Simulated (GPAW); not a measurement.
Crystal: MnSe.

```
CELL_PARAMETERS angstrom
0.00000 2.91000 2.91000
2.91000 0.00000 2.91000
2.91000 2.91000 0.00000
ATOMIC_POSITIONS crystal
Mn 0.00000 0.00000 0.00000
Se 0.75000 0.75000 0.75000
```

Program: GPAW 26.7.0. Alike in all runs: task single point; potentials or basis GPAW PAW data sets (gpaw-data 1.2.1), pw; cell as given; k mesh 6 × 6 × 6; cutoff (eV) 600; smearing gaussian 0.05 eV.

**Question.** Order these runs on this cell by their pressure, lowest first.
A. level PBE; spin collinear, ferromagnetic start
B. level PBE; spin collinear, zero start; fixed moment (μB) 0.0
C. level r2SCAN; spin collinear, ferromagnetic start; fixed moment (μB) 4.0

**Answer.** B (-15.3 GPa), C (-3.9 GPa), A (2.4 GPa).

Caveats: a cell with one magnetic atom can't hold antiferromagnetic order, which such compounds often take (some runs); the total moment is fixed, so each spin has its own Fermi level (some runs); the run has no moments, though such compounds are often magnetic (some runs); a magnetic state may lie lower (some runs); the PAW data sets were made with another functional, which shifts forces and pressure a little (some runs).

Wall time of the runs with 2 atoms in the input: PBE single point (2 runs), 32 to 45 s each; r2SCAN single point, 2.4 min. They ran on one thread of Intel Xeon Platinum 8259CL (Skylake/Cascade Lake). Each time covers all that its run computed. The hosts were shared with other jobs.
